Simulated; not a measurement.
The cell is the one relaxed in the Materials Project (mp-27916), not relaxed further here; entries there can be hypothetical.

An input for AgBiSe₂ and the output that it gave: DFT, LDA, all-electron PAW with datasets made for the crystal, scalar-relativistic.

Command: `dft run input.yaml --threads 1 --pin off --max-ram 3072MiB --backend cpu --events-out ev --progress --plain --runs-dir out` The run took about 49 s on 1 thread of a shared machine.

```yaml
crystal:
  lattice:
    - [2.0858607835, 1.2042722848, 6.5849213033]
    - [-2.0858607835, 1.2042722848, 6.5849213033]
    - [0.0, -2.4085445697, 6.5849213033]
  atoms:
    - { symbol: Ag, position: [0.0, 0.0, 0.0] }
    - { symbol: Bi, position: [0.5, 0.5, 0.5] }
    - { symbol: Se, position: [0.25379407, 0.25379407, 0.25379407] }
    - { symbol: Se, position: [0.74620593, 0.74620593, 0.74620593] }
kpoints:
  mp_grid: { grid: [9, 9, 9] }
  band_path:
    path:
      - [0.0, 0.0, 0.0]
      - [0.5, 0.5, 0.5]
      - [0.8110357936, 0.1889642064, 0.5]
      - [0.5, -0.1889642064, 0.1889642064]
      - [0.5, 0.0, 0.0]
      - [0.0, 0.0, 0.0]
      - [0.3444821032, -0.3444821032, 0.0]
      - [0.6555178968, 0.0, 0.3444821032]
      - [0.5, 0.0, 0.5]
    npoints: 8
scf:
  occupations: { method: fermi_dirac, width: 0.02 }
hamiltonian:
  xc: lda
  pseudopotentials: { kind: all_electron, datasets: crystal }
output:
  forces: true
  stress: true
  eigenvalues: true
  efg: { contact_densities: true }
```

Output:

```
basis.fft_grid_basis auto: the FFT boxes are laid along the combinations [[1, 0, -1], [0, 1, -1], [0, 0, 1]] of the cell's own vectors, 4.172, 4.172 and 7.012 Å long. The dense box has 24×24×40 points. Along the cell's own vectors, as sized, it would have 40×40×40, 2.78 times as many. Of the 12 symmetry operations that the crystal satisfies within crystal.symmetry.tolerance (time reversal apart; of a slab, those that keep its plane) the dense box along the cell's own vectors carries 12, and the one as laid loses 8 of those. basis.fft_grid_basis: typed keeps the cell's own vectors: state it where this run's energies or levels are differenced outside the engine with another run's, or held beside a run that keeps those vectors.
hamiltonian.pseudopotentials.datasets: crystal makes datasets for this crystal and solves the spheres of its atoms anew in each pass: cutoff 260.0 eV, the density's 1040.0 eV; for an error of 0.50 meV an atom under PBE, 2.0 meV for the cell; an energy difference from a run of another recipe may be off by several times the error for the cell, under r2SCAN by more, where some 0.1 meV an atom stays at smaller errors; Se in spheres of 1.376 Å, 6 of its electrons in bands; Ag in spheres of 1.376 Å, 11 of its electrons in bands, 8 on its site; Bi in spheres of 1.376 Å, 15 of its electrons in bands; only band paths and densities of states list, in semicore columns, the levels of the semicore shells that are solved separately: 4s of Ag, 4p of Ag
Ag, Bi: output.efg is read without spin–orbit coupling, which moves field gradients at and beside such atoms by some per cent and up to a factor of two; PAW files take it under magnetization.noncollinear and magnetization.spin_orbit
Engine: dft
Pseudopotentials: kind: all_electron
Pseudopotential: Ag, paw, valence charge 19, recommended cutoff 260 eV (normal), Koelling and Harmon's equation, gaussian nucleus
Pseudopotential: Bi, paw, valence charge 15, recommended cutoff 260 eV (normal), Koelling and Harmon's equation, gaussian nucleus
Pseudopotential: Se, paw, valence charge 6, recommended cutoff 260 eV (normal), Koelling and Harmon's equation, gaussian nucleus
Functional definition: SPW92
  exchange = slater_x
  correlation = pw_c
Crystal: 4 atoms, lattice volume = 99.246 Å³
Basis set: ecut = 260 eV, 965 PW (Γ), FFT grids on a1−a3, a2−a3, a3
Bands: 23, of which v1, the nominal top of the filled ones, is band 19 counted from 1 (18 counted from 0)
Symmetry: 12 space group operations
Space group: R-3m (ITA 166), of the structure as read, at distance tolerance 4.6e-5 Å
k-points: 85 of 729
Non-local potential: Ag, projectors of the file, l = 0: 1, l = 1: 1, l = 2: 2
Non-local potential: Bi, projectors of the file, l = 0: 1, l = 1: 1, l = 2: 2
Non-local potential: Se, projectors of the file, l = 0: 1, l = 1: 1
PAW form: soft (Blöchl's): semilocal exchange-correlation on the pseudo side does not see the compensation charge
PAW one-centre angular grid: Ag, 590 points (default); XC on its mesh's 1875 points in the sphere
PAW one-centre angular grid: Bi, 590 points (default); XC on its mesh's 1809 points in the sphere
PAW one-centre angular grid: Se, 110 points (default); XC on its mesh's 1903 points in the sphere
Initial density: superposition of atomic densities (neutral atoms: chi_scale 0, normalization atom)
Initial wavefunctions: pseudopotential atomic-orbital guess
Functional: x = slater, c = lda
iter 1 solved again at ethr=6.28e-3 eV; its pass at ethr=1.00e-1 eV (dr2=2.39e0 eV) is discarded
SCF iter   1: F=—  HF=-862001.042153 eV  |F-HF|=—  |Δ(HF+E_count)|=         —  Δρ=3.34e-2  dr2=2.38e0  ethr=6.28e-3  ⟨swp⟩=4.7  Hψ=9612  notcnv=0
preconditioner: auto → Resta (q_TF=auto, 2.325 Å⁻¹)  ε∞=4.6  [insulator: Δε(μ)=0.337 eV  Ē_g=12.153 eV  σ=0.020 eV  W_gap=1.00  n_scr=22 (ndim 8)  ℏωp=23.0 eV  f_vac=0.000  D(μ)=0.00/eV (n_scr^D=0)  ε∞_Penn≈4.6]
iter 2 solved again at ethr=5.61e-4 eV; its pass at ethr=6.27e-3 eV (dr2=2.13e-1 eV) is discarded
SCF iter   2: F=—  HF=-862000.427509 eV  |F-HF|=—  |Δ(HF+E_count)|=   6.15e-1  Δρ=1.08e-2  dr2=2.07e-1  ethr=5.61e-4  ⟨swp⟩=2.4  Hψ=8924  notcnv=0  defer=7
SCF iter   3: F=—  HF=-862000.334860 eV  |F-HF|=—  |Δ(HF+E_count)|=   9.26e-2  Δρ=4.29e-3  dr2=1.92e-2  ethr=5.46e-4  ⟨swp⟩=3.4  Hψ=4479  notcnv=0  defer=16
SCF iter   4: F=—  HF=-862000.330713 eV  |F-HF|=—  |Δ(HF+E_count)|=   4.15e-3  Δρ=3.40e-3  dr2=1.39e-2  ethr=5.06e-5  ⟨swp⟩=3.8  Hψ=5157  notcnv=0  defer=9
SCF iter   5: F=—  HF=-862000.329923 eV  |F-HF|=—  |Δ(HF+E_count)|=   7.89e-4  Δρ=9.56e-4  dr2=8.46e-4  ethr=3.66e-5  ⟨swp⟩=3.3  Hψ=4416  notcnv=0  defer=14
SCF iter   6: F=—  HF=-862000.329800 eV  |F-HF|=—  |Δ(HF+E_count)|=   1.24e-4  Δρ=4.17e-4  dr2=1.53e-4  ethr=2.23e-6  ⟨swp⟩=2.7  Hψ=4288  notcnv=0  defer=8
SCF iter   7: F=—  HF=-862000.329750 eV  |F-HF|=—  |Δ(HF+E_count)|=   4.96e-5  Δρ=9.87e-5  dr2=1.01e-5  ethr=4.03e-7  ⟨swp⟩=3.1  Hψ=4278  notcnv=0  defer=4
SCF iter   8: F=—  HF=-862000.329752 eV  |F-HF|=—  |Δ(HF+E_count)|=   2.51e-6  Δρ=5.03e-5  dr2=3.21e-6  ethr=2.65e-8  ⟨swp⟩=2.6  Hψ=3653  notcnv=0  defer=2
SCF iter   9: F=—  HF=-862000.329752 eV  |F-HF|=—  |Δ(HF+E_count)|=   5.62e-7  Δρ=3.00e-6  dr2=1.18e-8  ethr=8.45e-9  ⟨swp⟩=3.0  Hψ=4233  notcnv=0  defer=1
SCF iter  10: F=-862000.329761 eV  HF=-862000.329761 eV  |F-HF|=2.27e-8  |Δ(HF+E_count)|=   8.58e-6  Δρ=1.15e-5  dr2=2.35e-8  ethr=3.10e-11  ⟨swp⟩=4.0  Hψ=5713  notcnv=0  defer=1
SCF 1 converged in 10 iterations: F = -862000.329769 eV  dr2 = 2.35e-8
  Residual-converged pass: ⟨swp⟩=2.0  Hψ=2584  notcnv=0  max |occ|·‖R‖ = 6.5e-6 eV (tolerance 6.7e-6 eV)  dr2=2.36e-8  dr2_onsite=4.23e-8  max |Δocc| = 2.2e-11
  greatest PAW one-centre occupation: 0.986 electrons in one spin orbital (limit 2), on the Bi atom at site 1 (counted from 0), in its partial waves of l = 2
NSCF: frozen V_eff on 65 k-points
SCF converged after 10 iterations
Free energy (F): -862000.329769 eV
Harris-Foulkes:  -862000.329769 eV  (|F-HF|=2.27e-8)
Internal energy: -862000.329636 eV  (E = F + TS)
E sigma→0 (E₀):  -862000.329702 eV
Entropy (-TS):   -0.000133 eV (-0.033 meV/atom)
Past the cutoff: the bands carry plane waves up to 1.75 times it, of which those up to 1.5 times it add -0.000209 eV an atom, each by itself; the spheres take 0.000374 eV an atom off the energy for waves past 1.75 times it
By the cutoff:   a pressure is off by up to 0.007 GPa (1.2 times the spheres' own share and the shells' term, over an atom's volume, and 0.004 GPa: a bound that held against runs at twice the plane waves)
Past the cutoffs: a stress includes 0.0005 GPa for waves and charges beyond them, in addition to the slope of what the spheres take
In the spheres:  the bands' charges fall short by 5.6e-7 e at most (sound up to 1e-3), those of shells solved beside the bands by 3.0e-7 e (sound up to 5e-4)
Fermi energy:    12.138152 eV
--- Per-component energies (eV) ---
  The terms above E_closure are by the made datasets' own strengths, without shells solved beside the bands.
--- Forces (eV/Å), atoms counted from 1 ---
  atom   1  Ag     0.00000000     0.00000000     0.00000000
  atom   2  Bi     0.00000000     0.00000000     0.00000000
  atom   3  Se     0.00000000    -0.00000000     0.23946671
  atom   4  Se     0.00000000     0.00000000    -0.23946671
  max |Σ_I F_I| component: 2.78e-17 eV/Å
--- Stress (GPa, compression-positive) ---
       -4.313137       0.000000       0.000000
        0.000000      -4.313137      -0.000000
        0.000000      -0.000000      -4.202803
  P = ⅓ Tr σ = -4.2764 GPa (-42.764 kbar)
  It holds what live shells' own plane waves past their cutoff add
--- PAW observables at the nuclei: V_zz in 10²¹ V/m², potentials from the cell's mean, atoms counted from 1 ---
  atom   1  Ag V_zz =    +0.585230   η = 0.0000   by run symmetry: allowed
            electrostatic potential = -7473.278182 V   contact ρ = 944492.516866 e/Å³
  atom   2  Bi V_zz =    +0.401255   η = 0.0000   by run symmetry: allowed
            electrostatic potential = -17822.199391 V   contact ρ = 17824651.354386 e/Å³
  atom   3  Se V_zz =    +0.193199   η = 0.0000   by run symmetry: allowed
            electrostatic potential = -4709.540436 V   contact ρ = 261701.564656 e/Å³
  atom   4  Se V_zz =    +0.193199   η = 0.0000   by run symmetry: allowed
            electrostatic potential = -4709.540436 V   contact ρ = 261701.564656 e/Å³
--- Band table (eV; the first three rows and the last of 85) ---
  k-point 0: bands = ["-11.0536", "-11.0536", "-11.0429", "-11.0347", "-11.0347", "-2.3139", "-0.6709", "2.2771", "7.7980", "7.7980", "8.0856", "8.5567", "8.5567", "9.5277", "10.1176", "10.1176", "10.2733", "11.4723", "11.4723", "12.6580", "13.5849"]
  k-point 1: bands = ["-11.0554", "-11.0514", "-11.0413", "-11.0359", "-11.0344", "-2.2079", "-0.6400", "2.2401", "7.6677", "7.8037", "7.9634", "8.4993", "8.5244", "9.0334", "10.0819", "10.2655", "10.4811", "11.0378", "11.2064", "12.8953", "13.6557"]
  k-point 2: bands = ["-11.0606", "-11.0470", "-11.0402", "-11.0351", "-11.0323", "-1.9026", "-0.5625", "2.0684", "7.4542", "7.6903", "7.7822", "8.3226", "8.4985", "8.8046", "9.1678", "9.9902", "10.4002", "10.7241", "11.5309", "13.0540", "14.3266"]
  k-point 84: bands = ["-11.0554", "-11.0514", "-11.0413", "-11.0359", "-11.0344", "-2.0165", "-1.0368", "2.5913", "7.6734", "7.8079", "7.8743", "8.4557", "8.5115", "9.0669", "9.7298", "10.0264", "10.2956", "11.2574", "11.8777", "12.9318", "13.9603"]
```
